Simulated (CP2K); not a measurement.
Crystal: MoPt.

```
CELL_PARAMETERS angstrom
2.82147 0.00000 0.00000
-1.41074 2.44347 0.00000
0.00000 0.00000 4.52709
ATOMIC_POSITIONS crystal
Pt 0.33333 0.66667 0.50000
Mo 0.66667 0.33333 0.00000
```

The cell comes from a database or a generator and needn't be the stable form of this composition.

Base run:

```yaml
Program: CP2K 2026.2
Functional: LDA
Potentials_or_basis: POTENTIAL_UZH Pt GTH-PBE-q18, Mo GTH-PBE-q14; TZVP-MOLOPT-PBE-GTH basis
Density_cutoff: 9184 eV
k_mesh: 11 × 11 × 6
Occupations: fermi-dirac, width 0.05 eV
Spin: no spin polarisation
```

Its results: band gap on the k mesh none (metal or under the smearing width); pressure -13.5 GPa.

After a change of settings the same cell gave: band gap on the k mesh none (metal or under the smearing width); pressure -5.8 GPa. Which change was it?
A. functional from LDA to PBEsol
B. functional from LDA to RPBE
C. functional from LDA to r2SCAN
D. functional from LDA to rev-vdW-DF2

C.

Caveats: the potentials were made for another functional, which shifts forces and pressure; the basis of atomic orbitals isn't converged, which shifts pressures, moduli and gaps.

Runs at the PBE level aren't shown here.

Wall times with 2 atoms in the input: vdW-DF2 single point, 84 s; PBEsol single point, 84 s; RPBE single point, 1.7 min; LDA single point, 1.7 min; rev-vdW-DF2 single point, 2.1 min; r2SCAN single point, 4.1 min. They ran on one thread of Intel Xeon 6975P-C (Granite Rapids). This isn't a like-for-like benchmark. The hosts were shared, so the times are rough.
